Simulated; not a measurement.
YbTlS2, 4 atoms in the cell. The structure is trigonal, space group R-3m (No. 166). The conventional cell has a = 4.092 Å, b = 4.092 Å, c = 20.258 Å, α = 90.00°, β = 90.00°, γ = 120.00°. Tl (site symmetry -3m) has 6 S at 3.00 Å as nearest neighbours. Yb (site symmetry -3m) is surrounded by 6 S at 2.82 Å. S (site symmetry 3m) has 3 Yb at 2.82 Å and 3 Tl at 3.00 Å as nearest neighbours. The cell is a database's computed one.

* Program: an electronic-structure code
* Task: single point
* Functional: PBE
* Potentials or basis: built-in PAW
* Cutoff: 420 eV (not typed: the program's choice for these potentials)
* k mesh: 8 × 8 × 8
* Occupations: fermi-dirac, width 0.05 eV
* Spin: collinear spin, random start
* Starting moments: [0.0, -0.97, 0.0, 0.0] μB

Potentials or basis: built-in PAW.

Command:

```console
$ dft run input.yaml --threads 2 --pin off --max-ram 5632MiB --backend cpu --events-out ev --progress --plain --runs-dir out
```

Hardware: 2 threads of AMD EPYC 9R45 96-Core Processor (Zen 5) (shared host).

Task: How long does it take, and how much memory?

Result: Run time: 8.5 s on 2 threads of AMD EPYC 9R45 96-Core Processor (Zen 5) (shared host), peak memory 0.64 GiB. Counts: scf iterations 18, plane waves 1901, k points 65, bands 30.
